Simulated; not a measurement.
Ta2O5:

```
Ta O
1.0
    -2.65173    2.65173    4.79352
     2.65173   -2.65173    4.79352
     2.65173    2.65173   -4.79352
Ta O
2 5
Cartesian
  0.0000 0.0000 7.6880
  0.0000 0.0000 1.8991
  1.3259 1.3259 2.3968
  1.3259 1.3259 -2.3968
  1.3259 -1.3259 2.3968
  -1.3259 1.3259 2.3968
  0.0000 0.0000 0.0000
```

The cell comes from a database or a generator and needn't be the stable form of this composition.

- Program: an electronic-structure code
- Task: relaxation of cell and atoms
- Functional: PBEsol
- Potentials or basis: built-in PAW
- Cutoff: 420 eV (not typed: the program's choice for these potentials)
- k mesh: 7 × 7 × 7
- Occupations: fermi-dirac, width 0.05 eV
- Spin: no spin polarisation

At the start: volume 19.26 Å³/atom.

Q: How do energy, volume and symmetry change on relaxing?

A: It ends after 7 steps and the volume is 18.80 Å³/atom (-2.4 %); space group I4/mmm (No. 139, to 0.05 Å).

The path:
```tsv
step	energy change (eV)	largest force (eV/Å)	volume (Å³)
1	0.0000	0.1173	134.83
2	-0.0586	0.0528	131.23
3	-0.0582	0.0231	131.66
4	-0.0581	0.0057	131.69
5	-0.0498	0.0059	131.69
6	-0.0501	0.0031	131.60
7	-0.0498	0.0030	131.60
```

Final structure:
```xyz
7
Lattice="-2.6204 2.6204 4.7914 2.6204 -2.6204 4.7914 2.6204 2.6204 -4.7914" Properties=species:S:1:pos:R:3 pbc="T T T"
Ta    0.0000    0.0000    7.6984
Ta    0.0000    0.0000    1.8844
O     1.3102    1.3102    2.3957
O     1.3102    1.3102   -2.3957
O     1.3102   -1.3102    2.3957
O    -1.3102    1.3102    2.3957
O     0.0000    0.0000    0.0000
```

Caveat: the plane-wave basis is chosen anew once the cell has moved, so the energies of steps on either side of that aren't comparable; the pressure holds a Pulay correction of +0.5 GPa for the finite cutoff; the PAW data sets come from PBE, with cores solved anew for the run's functional, which leaves a small shift of forces and pressure.

Timing: the PBEsol cell relaxation behind this (7 atoms in its input) took 33 s of wall time on 4 threads of Arm Neoverse N1, with a peak memory of 0.56 GiB. Launch command: `dft run input.yaml --threads 4 --pin off --max-ram 11264MiB --backend cpu --events-out ev --progress --plain --runs-dir out`. The host was shared with other jobs. The program was a development build.
